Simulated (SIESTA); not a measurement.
## CaSi2 in SIESTA: convergence with EnergyShift

Input of the first run (EnergyShift 0.05); the others differ in this setting and in those tied to it:

Contents of run.py:

```python
from ase import Atoms
from ase.calculators.siesta import Siesta
from ase.units import Ry, GPa

atoms = Atoms(
    ['Ca', 'Si', 'Si'],
    cell=[
        [3.85, 0.0, 0.0],
        [-1.925, 3.3341978046, 0.0],
        [0.0, 0.0, 5.2],
    ],
    scaled_positions=[
        [-0.00704, -0.00095, -0.00437],
        [0.671847, 0.353308, 0.601278],
        [0.338647, 0.66323, 0.394646],
    ],
    pbc=True,
)

fdf = {
    'SCFMustConverge': False,
    'OccupationFunction': 'FD',
    'ElectronicTemperature': '0.05 eV',
    'MaxSCFIterations': '120',
    'SCF.Mixer.Method': 'Pulay',
    'SCF.Mixer.Weight': '0.25',
    'SCF.Mixer.History': '8',
    'SCF.DM.Tolerance': '5.0e-05',
    'SCF.H.Tolerance': '1.0e-03 eV',
    'WriteForces': 'true',
    'Charge.Mulliken': 'end',
    'PAO.Basis': ['Ca.1 5', 'n=3 0 1', '  2.705', 'n=4 0 2', '  6.655 0.000', 'n=3 1 1', '  3.003', 'n=4 1 1', '  6.655', 'n=3 2 1', '  7.000'],
}
calc = Siesta(
    label="CaSi2",
    command="siesta < PREFIX.fdf > PREFIX.out",
    pseudo_path="pseudos",
    pseudo_qualifier="",
    xc=('GGA', 'PBE'),
    basis_set="DZP",
    mesh_cutoff=800 * Ry,
    energy_shift=0.05 * Ry,
    kpts=[6, 6, 4],
    spin="non-polarized",
    fdf_arguments=fdf,
)
atoms.calc = calc

print(f"energy = {atoms.get_potential_energy():.6f} eV")
free = atoms.get_potential_energy(force_consistent=True)
print(f"free energy = {free:.6f} eV")
print("forces (eV/A):")
print(atoms.get_forces(apply_constraint=False).round(6))
print("stress (GPa, Voigt order, tension positive):", (atoms.get_stress() / GPa).round(4))
```

Potentials or basis: PseudoDojo 0.4 standard (PBE files), DZP (energy shift 0.05 Ry; d shell added on Ca).

The run is started by

```console
$ python run.py
```

The cell isn't the ideal one: atoms moved at random, drawn with an rms of 0.05 Å.

Hardware: 1 thread of Arm Neoverse V1 (shared host).

| EnergyShift | energy less the tightest run, at zero smearing (meV/atom) | pressure (GPa) | largest force (eV/Å) | SCF cycles | CPU time (s) | peak memory (GiB) |
| --- | --- | --- | --- | --- | --- | --- |
| 0.05 | 1081.57 | -5.69 | 1.338 | 9 | 22 | 0.26 |
| 0.03 | 594.89 | -2.12 | 1.266 | 10 | 29 | 0.28 |
| 0.02 | 380.01 | -1.57 | 1.235 | 9 | 33 | 0.3 |
| 0.01 | 175.27 | -1.10 | 1.195 | 9 | 46 | 0.35 |
| 0.005 | 79.80 | -0.89 | 1.187 | 10 | 69 | 0.39 |
| 0.003 | 41.46 | -0.76 | 1.195 | 10 | 86 | 0.43 |
| 0.002 | 21.42 | -0.74 | 1.198 | 10 | 98 | 0.45 |
| 0.001 | 0.00 | -0.70 | 1.198 | 10 | 120 | 0.49 |

Against the tightest run, the pressure stays within 0.1 GPa from 0.003 on; the largest force stays within 0.005 eV/Å from 0.003 on. Not settled before the last step: the energy (to 1 meV/atom). The tightest run that finished is the yardstick and may itself not be fully converged.

Caveat, for the tightest run too: semicore shells carry a single zeta, which can move pressures by several GPa and volumes by a few percent; the basis of atomic orbitals isn't converged, which shifts pressures, moduli and gaps.
